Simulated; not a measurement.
Write the native input for the program that does the following.

* Task: relaxation of cell and atoms
* Functional: PBEsol
* Potentials or basis: built-in PAW
* Cutoff: 420 eV (not typed: the program's choice for these potentials)
* k mesh: 7 × 7 × 7
* Occupations: fermi-dirac, width 0.05 eV
* Spin: no spin polarisation

BW2:

```
W B
1.0
    -2.78400    2.78400    2.37200
     2.78400   -2.78400    2.37200
     2.78400    2.78400   -2.37200
W B
4 2
Direct
  0.83080 0.66920 0.50000
  0.33080 0.83080 0.16160
  0.16920 0.33080 0.50000
  0.66920 0.16920 0.83840
  0.75000 0.75000 0.00000
  0.25000 0.25000 0.00000
```

The input as run:

input.yaml

```yaml
crystal:
  lattice:
    - [-2.784, 2.784, 2.372]
    - [2.784, -2.784, 2.372]
    - [2.784, 2.784, -2.372]
  atoms:
    - { symbol: W, position: [0.8308, 0.6692, 0.5] }
    - { symbol: W, position: [0.3308, 0.8308, 0.1616] }
    - { symbol: W, position: [0.1692, 0.3308, 0.5] }
    - { symbol: W, position: [0.6692, 0.1692, 0.8384] }
    - { symbol: B, position: [0.75, 0.75, 0.0] }
    - { symbol: B, position: [0.25, 0.25, 0.0] }
hamiltonian:
  xc: pbesol
  pseudopotentials: { kind: paw }
kpoints:
  mp_grid: { grid: [7, 7, 7] }
scf:
  occupations: { method: fermi_dirac, width: 0.05 }
output:
  forces: true
  stress: true
  eigenvalues: true
relax:
  f_tol: 0.01
  max_steps: 40
  cell: { stress_tol: 0.05 }
```

Potentials or basis: built-in PAW.

Command:

```bash
$ dft run input.yaml --threads 2 --pin off --max-ram 5632MiB --backend cpu --events-out ev --progress --plain --runs-dir out
```

Results of the run:

* Relaxed volume: 12.14 Å³/atom
* Relaxed cell: a = 4.580 Å, b = 4.580 Å, c = 4.580 Å, α = 105.58°, β = 105.58°, γ = 117.58°
* Space group after relaxing (to 0.05 Å): I4/mcm (No. 140)
* Energy gained by relaxing: 1.7 meV/atom
* Ionic steps: 5
* Pressure after relaxing: 0.0 GPa
* Band gap on the k mesh: none (metal or under the smearing width)

Caveat: the plane-wave basis is chosen anew once the cell has moved, so the energies of steps on either side of that aren't comparable; the PAW data sets come from PBE, with cores solved anew for the run's functional, which leaves a small shift of forces and pressure.

It took 23 s on 2 threads of Arm Neoverse V1, on a shared host, peak memory 0.41 GiB.
